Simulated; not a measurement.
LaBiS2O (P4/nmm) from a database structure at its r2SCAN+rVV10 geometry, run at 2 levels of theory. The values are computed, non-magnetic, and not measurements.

The PBE+SOC input:
```yaml
crystal:
  lattice:
    - [4.0310613538, 0.0, 0.0]
    - [0.0, 4.0310613538, 0.0]
    - [0.0, 0.0, 13.974344024]
  atoms:
    - { symbol: La, position: [0.5, 0.0, 0.5895350753] }
    - { symbol: La, position: [0.0, 0.5, 0.4104649247] }
    - { symbol: Bi, position: [0.0, 0.5, 0.8696887699] }
    - { symbol: Bi, position: [0.5, 0.0, 0.1303112301] }
    - { symbol: S, position: [0.5, 0.0, 0.8902477497] }
    - { symbol: S, position: [0.0, 0.5, 0.1097522503] }
    - { symbol: S, position: [0.0, 0.5, 0.6916179643] }
    - { symbol: S, position: [0.5, 0.0, 0.3083820357] }
    - { symbol: O, position: [0.0, 0.0, 0.5] }
    - { symbol: O, position: [0.5, 0.5, 0.5] }
kpoints:
  mp_grid: { grid: [6, 6, 2] }
  band_path:
    path:
      - [0.0, 0.0, 0.0]
      - [0.0, 0.5, 0.0]
      - [0.5, 0.5, 0.0]
      - [0.0, 0.0, 0.5]
      - [0.0, 0.5, 0.5]
      - [0.5, 0.5, 0.5]
      - [0.0, 0.473958, 0.0]
      - [0.0, 0.477865, 0.0]
    npoints: 1
hamiltonian:
  xc: pbe
scf:
  occupations: { method: fermi_dirac, width: 0.02 }
  n_extra_bands: 12
magnetization:
  noncollinear: true
  spin_orbit: true
output:
  forces: true
  stress: true
  eigenvalues: true
```

Main results, then, where recorded, the levels near the gap in eV from the Fermi energy (columns number the bands from 0), one row a point of the path (Γ, X, M, Z, R, A, Γ–X (0.95), Γ–X (0.96)):
```
Crystal: 10 atoms, lattice volume = 227.075 Å³
Symmetry: 16 space group operations + 16 with time reversal
Magnetic group: BNS 129.412 (UNI 1072)
```
```
Basis set: ecut = 420 eV, 4487 PW (Γ)
Bands: 100, of which v1, the nominal top of the filled ones, is band 88 counted from 1 (87 counted from 0)
k-points: 20 of 72
Free energy (F): -42142.853160 eV
Fermi energy:    8.332921 eV
--- Forces (eV/Å), atoms counted from 1 ---
  atom   1  La      0.00000      0.00000      0.11121
  atom   2  La      0.00000      0.00000    -0.11121
  atom   3  Bi      0.00000      0.00000      0.19651
  atom   4  Bi      0.00000      0.00000    -0.19651
  atom   5  S       0.00000      0.00000      0.01355
  atom   6  S       0.00000      0.00000    -0.01355
  atom   7  S       0.00000      0.00000    -0.24402
  atom   8  S       0.00000      0.00000      0.24402
  atom   9  O       0.00000      0.00000      0.00000
  atom  10  O       0.00000      0.00000      0.00000
--- Stress (GPa, compression-positive) ---
        2.023754       0.000000       0.000000
        0.000000       2.023754       0.000000
        0.000000       0.000000       2.427427
  P = ⅓ Tr σ = 2.1583 GPa (21.583 kbar)
```
```tsv
band_80	band_81	band_82	band_83	band_84	band_85	band_86	band_87	band_88	band_89	band_90	band_91	band_92	band_93
-0.851	-0.851	-0.728	-0.728	-0.444	-0.444	-0.327	-0.327	2.855	2.855	3.059	3.059	3.114	3.114
-1.009	-1.009	-1.009	-1.009	-0.269	-0.269	-0.269	-0.269	0.271	0.271	0.271	0.271	1.609	1.609
-1.422	-1.422	-1.422	-1.422	-1.082	-1.082	-1.082	-1.082	3.196	3.196	3.196	3.196	3.995	3.995
-0.710	-0.710	-0.637	-0.637	-0.453	-0.453	-0.338	-0.338	2.719	2.719	3.022	3.022	3.123	3.123
-1.024	-1.024	-1.024	-1.024	-0.271	-0.271	-0.271	-0.271	0.270	0.270	0.270	0.270	1.614	1.614
-1.419	-1.419	-1.419	-1.419	-1.188	-1.188	-1.188	-1.188	3.182	3.182	3.182	3.182	4.014	4.014
-1.050	-1.050	-0.977	-0.977	-0.400	-0.400	-0.177	-0.177	0.190	0.190	0.403	0.403	1.597	1.597
-1.044	-1.044	-0.981	-0.981	-0.379	-0.379	-0.185	-0.185	0.196	0.196	0.382	0.382	1.596	1.596
```

With PBE+SOC the gap is 0.37 eV and direct, at Γ–X (0.95 of the way from Γ).

Q: In the first input these blocks are replaced (the band path and keys that only write files left aside):
```yaml
kpoints:
  mp_grid: { grid: [4, 4, 2] }
hamiltonian:
  xc: hse06
scf:
  occupations: { method: fixed }
  n_extra_bands: 6
```
(magnetization left out)
What comes out?

A:
```
Basis set: ecut = 420 eV, 4487 PW (Γ)
Bands: 50, of which v1, the nominal top of the filled ones, is band 44 counted from 1 (43 counted from 0)
k-points: 12 of 32
Exchange kernel: α = 0.2500, screened, ω = 0.2079 Å⁻¹, Wigner–Seitz truncation, v(0) = 1039.2678 eV·Å³, q-mesh 4×4×2
hybrid outer 1: dexx = +4.996e-2 eV, tail = 1.41e-4 eV
hybrid outer 2: dexx = +3.991e-6 eV, tail = 4.20e-8 eV, Δε = 5.82e-3 eV, ΔF = 5.48e-3 eV/Å
hybrid outer 3: dexx = +7.344e-10 eV, tail = 1.54e-9 eV, Δε = 7.55e-5 eV, ΔF = 1.72e-4 eV/Å
Free energy (F): -42067.354190 eV
Fermi energy:    7.730416 eV
--- Forces (eV/Å), atoms counted from 1 ---
  atom   1  La      0.00000      0.00000    -0.26201
  atom   2  La      0.00000      0.00000      0.26201
  atom   3  Bi      0.00000      0.00000    -0.14273
  atom   4  Bi      0.00000      0.00000      0.14273
  atom   5  S       0.00000      0.00000      0.01252
  atom   6  S       0.00000      0.00000    -0.01252
  atom   7  S       0.00000      0.00000      0.18582
  atom   8  S       0.00000      0.00000    -0.18582
  atom   9  O       0.00000      0.00000      0.00000
  atom  10  O       0.00000      0.00000      0.00000
--- Stress (GPa, compression-positive) ---
        0.251434       0.000000       0.000000
        0.000000       0.251434       0.000000
        0.000000       0.000000       0.143457
  P = ⅓ Tr σ = 0.2154 GPa (2.154 kbar)
```
```tsv
band_40	band_41	band_42	band_43	band_44	band_45	band_46
-0.806	-0.806	-0.396	-0.396	4.431	4.560	4.608
-1.101	-1.101	0.000	0.000	1.326	1.326	1.944
-1.611	-1.611	-1.160	-1.160	4.658	4.658	5.309
-0.781	-0.569	-0.412	-0.412	4.371	4.475	4.490
-1.118	-1.118	-0.010	-0.010	1.332	1.332	1.946
-1.612	-1.612	-1.264	-1.264	4.597	4.597	5.311
-1.148	-1.064	-0.102	0.037	1.294	1.442	1.939
-1.141	-1.069	-0.083	0.036	1.292	1.420	1.937
```
The HSE06 gap is indirect, 1.256 eV (Γ–X (0.95 of the way from Γ) to Γ–X (0.96 of the way from Γ)), below the direct gap of 1.256 eV at Γ–X (0.96 of the way from Γ). Least and direct gap differ so little that the kind isn't settled. The mean stress, +0.2 GPa, is small, and the program warns that its thresholds are loose for a hybrid's stress.

The hybrids run on coarser meshes, which limits their stresses and small splittings of levels.

Totals of different functionals, or with and without spin-orbit coupling, can't be compared.

Only the levels marked +SOC include spin-orbit coupling.

The meshes of the hybrids are coarse, so their gaps aren't converged to the digits shown.

Run times: 5 timed runs behind this (inputs of 10 atoms) took 11 s to 2.6 min of wall time each (median 52 s), on 4 threads of Arm Neoverse V2. For example: PBE band structure, 11 s; r2SCAN+rVV10 relaxation, 71 s; HSE06 single point, 2.6 min. Launch command: `dft run input.yaml --threads 4 --pin off --max-ram 7372MiB --backend cpu --events-out ev --progress --plain --runs-dir out`. The times give a sense of scale, and aren't a controlled comparison. The hosts were shared with other jobs. The program was a development build.
